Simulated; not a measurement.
# Stationary points along a deformation path in SrHfN$_{2}$

All numbers below come from DFT PBEsol, scalar-relativistic, plane waves, PAW. Cutoff 420 eV, Γ-centred 15×15×15 k-points, Gaussian smearing of 0.03 eV. Spin–orbit coupling is left out, which matters for the heavy elements here. No spin polarisation. Energies are free energies at this smearing, counted from the undisturbed cell; pressure is positive in compression.

The starting cell (as given, not relaxed at this level; it stands at -5.1 GPa, and it needn't be the usual structure):

```
Sr Hf N
1.0
     1.67836    0.96900    5.92203
    -1.67836    0.96900    5.92203
     0.00000   -1.93801    5.92203
Sr Hf N
1 1 2
Direct
  0.00000 0.00000 0.00000
  0.50000 0.50000 0.50000
  0.23263 0.23263 0.23263
  0.76737 0.76737 0.76737
```

At fixed volume and fractional coordinates, lengths along (0.000, 0.000, 1.000) are scaled against those across it; ρ is that ratio over its starting value. V = 14.447 Å³/atom. Δσ is the stress along the axis less the mean stress across it (compression positive).

| ρ | ΔE (meV/atom) | Δσ (GPa) | space group |
| --- | --- | --- | --- |
| 0.800 | 305.3 | 37.98 | R-3m |
| 0.850 | 176.5 | 32.17 | R-3m |
| 0.920 | 51.3 | 19.49 | R-3m |
| 0.960 | 12.9 | 10.28 | R-3m |
| 1.000 | 0.0 | 0.00 | R-3m |
| 1.050 | 20.0 | -13.93 | R-3m |
| 1.100 | 79.1 | -28.46 | R-3m |
| 1.200 | 301.8 | -56.67 | R-3m |
| 1.300 | 630.4 | -78.74 | R-3m |

Problem. How does the stress give the slope of the energy, and where is the energy stationary?

Solution. Along the path d ln(length) is 2/3 d ln ρ on the axis and −1/3 d ln ρ across it, so dE/d ln ρ = −(2/3) V Δσ: the energy falls with ρ where Δσ is positive. Δσ vanishes or changes sign at ρ = 1.000 (R-3m), a minimum at 0.0 meV/atom. Pairs of stationary points between two samples would go unseen, and could change a minimum read from distant neighbours into a maximum.

Problem. Integrate that slope from ρ = 1 to 1.200 by the trapezoid rule.

Solution. With V/N in Å³ and 1 eV/Å³ = 160.2 GPa the slopes at ρ = 1.000, 1.050, 1.100, 1.200 are 0, 838, 1711, 3406 meV/atom per unit of ln ρ. The steps add 20.4 + 59.3 + 222.6 = 302.3 meV/atom, against 301.8 from the energies; the trapezoid rule misses the curvature of the slope within each step.

Forces appear on the atoms along this scan, and letting them relax would lower the energy and soften the response. The gap closes along the scan, which can put kinks into the curve.

Cost: 9 of the runs behind this (PBEsol single point; inputs of 4 atoms) needed 7.8 to 11 s of wall time each (median 8.3 s), on one thread (processor not recorded). The program was a development build.
